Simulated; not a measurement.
# Pb: the effect of functional

Crystal: Pb.

```
CELL_PARAMETERS angstrom
3.45664 0.00000 0.00000
-1.72832 2.99354 0.00000
0.00000 0.00000 5.55248
ATOMIC_POSITIONS crystal
Pb 0.66667 0.33333 0.75000
Pb 0.33333 0.66667 0.25000
```

This isn't the form of Pb at room conditions, which is fcc.

The cell isn't the ideal one: volume scaled by 0.98.

Alike in all runs:

| Property | Result |
| --- | --- |
| Program | unnamed code |
| Task | single point |
| Potentials or basis | all-electron LAPW, scalar-relativistic |
| Cutoff | 164 eV (chosen from the basis error) |
| Basis error allowed | 0.001 eV/atom |
| k mesh | 9 × 9 × 5 |
| Occupations | fermi-dirac, width 0.05 eV |
| Spin | no spin polarisation |

**Question.** One run gave: pressure 2.1 GPa. Which functional did it use?
A. PBEsol
B. r2SCAN
C. LDA

**Answer.** A.

```tsv
functional	pressure (GPa)
LDA	0.4
PBEsol	2.1
r2SCAN	4.1
```

Timing: 3 timed runs behind this (inputs of 2 atoms) took 21 to 29 s of wall time each, on one thread of Intel Xeon at 2.5 GHz (Skylake/Cascade Lake). The hosts were shared, so the times are rough. The program was a development build.
